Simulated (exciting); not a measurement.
# Ag: equation of state with PBEsol

Crystal: Ag.

```
Ag
1.0
    -1.65565    1.65565    1.65565
     1.65565   -1.65565    1.65565
     1.65565    1.65565   -1.65565
Ag
1
Cartesian
  0.0000 0.0000 0.0000
```

This isn't the form of Ag at room conditions, which is fcc.

- Program: exciting (release sodium)
- Task: equation of state
- Functional: PBEsol
- Potentials or basis: all-electron LAPW+lo, shipped species files, valence relativity iora*
- rgkmax: 9
- k mesh: 11 × 11 × 11
- Occupations: fermi-dirac, width 0.05 eV
- Spin: no spin polarisation
- gmaxvr (cutoff of density and potential): 14 1/bohr
- lmaxapw (and lmaxmat): 10
- lmaxvr: 8
- nempty: 12
- Valence relativity: iora*
- Muffin-tin radii: Ag 2.3 bohr

```json
{
  "Equilibrium volume": "outside the volumes run"
}
```

Energy against volume, from the lowest point:
```csv
volume (Å³/atom),energy (meV/atom)
17.065,0.00
17.428,6.33
17.791,17.47
18.154,32.00
18.517,49.67
18.880,70.80
19.243,94.25
```

Caveat: the minimum lies near or beyond the end of the volumes run.
